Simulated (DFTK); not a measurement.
The system is Ir.

```
Ir
1.0
     0.00000    1.91560    1.91560
     1.91560    0.00000    1.91560
     1.91560    1.91560    0.00000
Ir
1
Direct
  0.00000 0.00000 0.00000
```

Base run:

| Property | Result |
| --- | --- |
| Program | DFTK 0.8.2 |
| Functional | PBE |
| Potentials or basis | cp2k.nc.sr.pbe.v0_1.largecore.gth (PBE, GTH, large core) |
| Cutoff | 1034 eV |
| k mesh | 12 × 12 × 12 |
| Occupations | fermi-dirac, width 0.05 eV |
| Spin | no spin polarisation |

Its results: band gap on the k mesh none (metal or under the smearing width); pressure 29.2 GPa.

**Question.** The run is repeated on the same cell with these changes: potentials or basis from cp2k.nc.sr.pbe.v0_1.largecore.gth (PBE, GTH, large core) to SG15 1.2 (PBE); cutoff from 1034 eV to 1225 eV; valence electrons from 9 to 17. What comes out?

**Answer.** Band gap on the k mesh none (metal or under the smearing width); pressure 10.5 GPa.

Caveats: the pressure on the cell as given is tens of GPa (some runs); GTH potentials come without recommended cutoffs, and this one wasn't checked for convergence (some runs); this set keeps more shells in the core, which shifts pressures and gaps (some runs).

Timing: of two timed runs behind this (PBE single point), the shorter took 59 s of wall time and the longer 2.9 min, on one thread of Intel Xeon Platinum 8259CL (Skylake/Cascade Lake). Launch command: `julia --threads=1 run.jl`. The hosts were shared, so the times are rough.
